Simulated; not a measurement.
BN: the effect of functional

Crystal: BN.

```
N B
1.0
     1.23421    0.71257    3.32735
    -1.23421    0.71257    3.32735
     0.00000   -1.42515    3.32735
N B
1 1
Direct
  0.66724 0.66724 0.66724
  0.00033 0.00033 0.00033
```

The cell is a database's computed one.

The cell isn't the ideal one: volume scaled by 0.96.

Alike in all runs:

```yaml
Program: an electronic-structure code
Task: single point
Potentials_or_basis: all-electron LAPW, scalar-relativistic
Basis_error_allowed: 0.001 eV/atom
k_mesh: 12 × 12 × 12
Occupations: fermi-dirac, width 0.05 eV
Spin: no spin polarisation
```

Task: One run gave: gap on the mesh 4.85 eV; pressure 10.4 GPa. Which functional did it use?
A. PBEsol
B. r2SCAN
C. LDA

Result: B.

```csv
functional,cutoff,gap on the mesh (eV),pressure (GPa)
LDA,542 eV (chosen from the basis error),4.15,6.1
PBEsol,540 eV (chosen from the basis error),4.23,11.3
r2SCAN,539 eV (chosen from the basis error),4.85,10.4
```

A k mesh can miss the band edges.

Timing: 3 timed runs behind this (inputs of 2 atoms) needed 39 to 63 s of wall time each, on one thread of Arm Neoverse N1 or Arm Neoverse V1. The hosts were shared, so the times are rough. The program was a development build.
